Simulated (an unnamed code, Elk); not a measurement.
## CuCl: levels with and without spin–orbit coupling

```
Cu Cl
1.0
     0.00000    2.71010    2.71010
     2.71010    0.00000    2.71010
     2.71010    2.71010    0.00000
Cu Cl
1 1
Cartesian
  0.0000 0.0000 0.0000
  4.0652 4.0652 4.0652
```

Atom numbers follow the list: Cu1, Cl2.

The conventional cell has a = 5.420 Å, b = 5.420 Å, c = 5.420 Å, α = 90.00°, β = 90.00°, γ = 90.00°. Cu (atom 1) is surrounded by 4 Cl at 2.35 Å. Cl (atom 2) is surrounded by 4 Cu at 2.35 Å.

The cell is COD entry 9013925, as deposited and not checked against the literature; nothing was relaxed.

All numbers are computed: DFT, PBE, all-electron APW+lo, Dirac cores, scalar-relativistic bands (Elk 11.2.3 with local patches); DFT, PBE, all-electron APW+lo, Dirac cores, scalar-relativistic bands with second-variational spin-orbit coupling (Elk 11.2.3 with local patches).

The runs use a Γ-centred 11×11×11 k mesh, Fermi–Dirac smearing of 0.0544 eV, R·Kmax = 8 on the mean sphere radius, lmax = 10, no spin polarisation; local orbitals for empty d or f shells were added to the species files; the unnamed code's LAPW agrees with Elk's plain run of this crystal within 0.15 eV in the gap (where the two part, Elk's levels and gaps are left out).

Levels between -6 and 4 eV, each run counted from its own valence-band top. Scalar levels are listed once for both spins; with the coupling every spinor state is counted. Levels near the edges of the range can cross them.

(1) At Γ (0.000, 0.000, 0.000) the scalar-relativistic levels are -4.92 (×3), -1.47 (×2), 0.00 (×3), 0.53. What are they with spin–orbit coupling?

(2) At L (0.000, 0.000, 0.500) the scalar-relativistic levels are -4.90 (×2), -1.40 (×2), -1.34, -0.56 (×2), 2.87. What are they with spin–orbit coupling?

(3) At U (-0.375, -0.375, 0.250) the scalar-relativistic levels are -5.59, -4.99, -1.69, -1.40, -1.32, -1.01, -0.86. What are they with spin–orbit coupling?

(4) Without the coupling the gap is 0.53 eV, direct at Γ. And with it?

## Answers

(1) -5.03 (×2), -4.96 (×4), -1.55 (×4), -0.09 (×4), 0.00 (×2), 0.46 (×2).

(2) -4.99 (×2), -4.95 (×2), -1.60 (×2), -1.44 (×2), -1.33 (×2), -0.68 (×2), -0.55 (×2), 2.80 (×2).

(3) -5.67, -5.65, -5.06, -5.05, -1.87, -1.71, -1.55, -1.43, -1.39, -1.31, -1.21, -0.97, -0.95, -0.85.

(4) 0.46 eV, direct at Γ.

Wall-clock times with 2 atoms in the input: unnamed code, 48 s on one thread (processor not recorded). Each time covers all that its run computed. Some hosts were shared with other jobs. The unnamed code was a development build.
